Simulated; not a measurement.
Crystal: LaN.

```
La N
1.0
     4.45848    0.00000    0.00000
     0.00000    4.45848    0.00000
     0.00000    0.00000    3.75611
La N
2 2
Direct
  0.00000 0.50000 0.73851
  0.50000 0.00000 0.26149
  0.00000 0.00000 0.00000
  0.50000 0.50000 0.00000
```

The cell comes from a database or a generator and needn't be the stable form of this composition.

```yaml
Program: an electronic-structure code
Task: single point
Functional: PBE
Potentials_or_basis: built-in PAW
Cutoff: "420 eV (not typed: the program's choice for these potentials)"
k_mesh: 6 × 6 × 7
Occupations: fermi-dirac, width 0.05 eV
Spin: no spin polarisation
```

On this cell: pressure 0.0 GPa; largest force 0.021 eV/Å; band gap on the k mesh 1.69 eV, indirect (least direct gap 1.96 eV).

The same run follows on a disturbed copy (atoms moved at random, drawn with an rms of 0.05 Å):

```xyz
4
Lattice="4.4585 0.0000 0.0000 0.0000 4.4585 0.0000 0.0000 0.0000 3.7561" Properties=species:S:1:pos:R:3 pbc="T T T"
La   -0.0111    2.2897    2.7432
La    2.1897    0.0048    0.9840
N     0.0103    0.0327    0.0333
N     2.2048    2.1779    0.0578
```

Task: What changes?

Result: The energy moves by +15.4 meV/atom; pressure -0.6 GPa; largest force 0.700 eV/Å; band gap on the k mesh 1.68 eV, indirect (least direct gap 1.93 eV).

Forces on the atoms (eV/Å):
```
La  -0.076 -0.470  0.513
La   0.220  0.188  0.151
N   -0.215 -0.274 -0.305
N    0.071  0.556 -0.359
```

Stress tensor (GPa, compression positive):
```
-0.74  0.12  0.48
 0.12 -0.19  0.54
 0.48  0.54 -0.88
```

Caveats: odd divisions of the mesh miss points on the zone boundary, where band edges often lie, so the gap on the mesh can be too wide; spin-orbit coupling is left out, which moves the levels of the heavy elements.

A k mesh can miss the band edges.

Run times: of two timed runs behind this (PBE single point; inputs of 4 atoms), the shorter took 3.1 s of wall time and the longer 11 s, on 2 threads of Intel Xeon at 2.7 GHz. Launch command: `dft run input.yaml --threads 2 --pin off --max-ram 5120MiB --backend cpu --events-out ev --progress --plain --runs-dir out`. The hosts were shared, and the program was a development build.
